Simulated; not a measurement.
**InFeO3, single run**

Input:

```yaml
crystal:
  lattice:
    - [3.29048365, 0.0, 0.0]
    - [-1.64524183, 2.84964588, 0.0]
    - [0.0, 0.0, 12.04137015]
  atoms:
    - { symbol: In, position: [0.0, 0.0, 0.0] }
    - { symbol: In, position: [0.0, 0.0, 0.5] }
    - { symbol: Fe, position: [0.66667, 0.33333, 0.25] }
    - { symbol: Fe, position: [0.33333, 0.66667, 0.75] }
    - { symbol: O, position: [0.66667, 0.33333, 0.085] }
    - { symbol: O, position: [0.33333, 0.66667, 0.585] }
    - { symbol: O, position: [0.66667, 0.33333, 0.415] }
    - { symbol: O, position: [0.33333, 0.66667, 0.915] }
    - { symbol: O, position: [0.0, 0.0, 0.25] }
    - { symbol: O, position: [0.0, 0.0, 0.75] }
  symmetry: { tolerance: 0.0003 }
kpoints:
  mp_grid: { grid: [6, 6, 2], shift: [0, 0, 0] }
magnetization:
  spin_polarized: false
scf:
  occupations: { method: fermi_dirac, width: 0.0656 }
  initial_density: { chi_scale: 0.0 }
hamiltonian:
  pseudopotentials: { kind: paw }
  xc: r2scan
basis:
  ecutwfc: 500
output:
  forces: true
  stress: true
  eigenvalues: true
  write_density: true
  write_potential: true
  elf: true
  volumetric_format: npy
```

Run with:

```bash
dft run input.yaml --threads 1 --pin off --max-ram 2560MiB --backend cpu --events-out ev --progress --plain --runs-dir out
```

Origin of the cell: a database entry, scaled a little.

Output (shortened):

```
Warning: the atoms were moved onto the symmetric positions of the space group found under crystal.symmetry.tolerance 3.0e-4 (fractional; no operation is sought that the atoms, as they stand i […]
Pseudopotentials: kind: paw
Pseudopotential: In, paw, valence charge 13, recommended cutoff 500 eV (meta_gga), In.paw
Pseudopotential: Fe, paw, valence charge 16, recommended cutoff 500 eV (meta_gga), Fe.paw
Pseudopotential: O, paw, valence charge 6, recommended cutoff 500 eV (meta_gga), O.paw
Functional definition: r2SCAN
  exchange = r2scan_x(k0 = k0, k1 = k1, a1 = a1)
  correlation = r2scan_c
Crystal: 10 atoms, lattice volume = 112.908 Å³
Basis set: ecut = 500 eV, 2785 PW (Γ), exchange–correlation on 96×96×360 points (64 copies of the dense FFT grid, shifted against one another)
Bands: 57, of which v1, the nominal top of the filled ones, is band 47 counted from 1 (46 counted from 0)
[… 12 lines left out …]
Initial density: superposition of atomic densities (chi_scale 0, normalization cell)
Functional: x = r2scan, c = r2scan; τ floored in thin density (d = 2e-4 eV/Å³)
SCF iter   1: F=—  HF=-23610.601615 eV  Δρ=1.79e-1  dr2=3.25e1  dr2_τ=2.48e0  defer=1
SCF iter   2: F=—  HF=-23605.274870 eV  Δρ=1.06e-1  dr2=9.81e0  dr2_τ=1.22e0  defer=12
SCF iter   3: F=—  HF=-23605.022927 eV  Δρ=7.57e-2  dr2=4.92e0  dr2_τ=1.78e-1  defer=39
SCF iter   4: F=—  HF=-23604.624083 eV  Δρ=3.15e-2  dr2=9.77e-1  dr2_τ=3.05e-2  defer=34
SCF iter   5: F=—  HF=-23604.558185 eV  Δρ=1.05e-2  dr2=1.19e-1  dr2_τ=5.34e-3  defer=34
SCF iter   6: F=—  HF=-23604.554362 eV  Δρ=2.93e-3  dr2=8.78e-3  dr2_τ=4.60e-4  defer=38
SCF iter   7: F=—  HF=-23604.556411 eV  Δρ=2.86e-3  dr2=7.53e-3  dr2_τ=4.16e-4  defer=38
SCF iter   8: F=—  HF=-23604.555808 eV  Δρ=7.35e-4  dr2=5.62e-4  dr2_τ=9.14e-6  defer=38
SCF iter   9: F=—  HF=-23604.555741 eV  Δρ=1.39e-4  dr2=4.33e-5  dr2_τ=5.28e-7  defer=38
SCF iter  10: F=—  HF=-23604.555734 eV  Δρ=1.37e-4  dr2=1.11e-5  dr2_τ=5.86e-7  defer=38
SCF iter  11: F=—  HF=-23604.555734 eV  Δρ=1.25e-4  dr2=1.68e-5  dr2_τ=3.94e-7  defer=38
SCF iter  12: F=—  HF=-23604.555732 eV  Δρ=6.43e-5  dr2=5.83e-6  dr2_τ=1.08e-7  defer=38
SCF iter  13: F=—  HF=-23604.555732 eV  Δρ=2.50e-5  dr2=6.42e-7  dr2_τ=2.73e-8  defer=38
SCF iter  14: F=-23604.555732 eV  HF=-23604.555732 eV  Δρ=6.84e-6  dr2=5.25e-8  dr2_τ=2.34e-9
SCF 1 converged in 14 iterations: F = -23604.555732 eV  dr2 = 5.25e-8
SCF converged after 14 iterations
Free energy (F): -23604.555732 eV
Harris-Foulkes:  -23604.555732 eV  (|F-HF|=2.28e-8)
Internal energy: -23604.380584 eV  (E = F + TS)
E sigma→0 (E₀):  -23604.468158 eV
Entropy (-TS):   -0.175147 eV (-17.515 meV/atom)
Fermi energy:    10.525434 eV
--- Per-component energies (eV) ---
  E_band       = -704.062379
  E_kinetic    = 2236.560549
  E_local      = -9324.933294  (includes V_loc(G=0)·N_el)
  E_nonlocal   = 1475.324064
  E_hartree    = 3749.222656
  E_xc         = -1060.601383
  E_vxc        = -1170.024674  (∫ρ·V_xc dr)
  E_paw        = -12092.556125  (= ΣΔE_a)
  E_vpaw       = -1496.645245  (= ΣTr[D̂ρ^β])
  E_aug_tail   = 0.006837  (compensation charges beyond the density's cutoff)
  E_vtau       = 77.213242  (kinetic-family band-sum trace: ∫τ·v_τ [+ j·A + Jᵃ·Aᵃ] dr)
  E_ewald      = -8588.564384
  E_core_change = 1.160496  (= ΣΔE_core)
  E_smearing   = -0.175147  (= −TS)
  Σ components = -23604.555732   (vs F -23604.555732, Δ=0.00e0)
--- Forces (eV/Å), atoms counted from 1 ---
  atom   1  In    -0.000000     0.000000     0.000000
  atom   2  In    -0.000000     0.000000    -0.000000
  atom   3  Fe    -0.000000     0.000000     0.000000
  atom   4  Fe     0.000000    -0.000000    -0.000000
  atom   5  O     -0.000000    -0.000000     1.209721
  atom   6  O     -0.000000     0.000000     1.209721
  atom   7  O      0.000000    -0.000000    -1.209721
  atom   8  O      0.000000     0.000000    -1.209721
  atom   9  O      0.000000     0.000000     0.000000
  atom  10  O     -0.000000     0.000000    -0.000000
  max |Σ_I F_I| component: 4.28e-17 eV/Å
--- Stress (GPa, compression-positive) ---
       -4.930423      -0.000000       0.000000
        0.000000      -4.930423       0.000000
        0.000000       0.000000      -5.173338
  P = ⅓ Tr σ = -5.0114 GPa (-50.114 kbar)
```

Caveats: no spin polarisation, so a magnetic state may lie lower; the k mesh is coarse if the cell is a metal.

Time: 15 s on 1 thread of Intel(R) Xeon(R) Platinum 8559C (Emerald Rapids), on a shared host, peak memory 0.74 GiB, from the program's own first density.
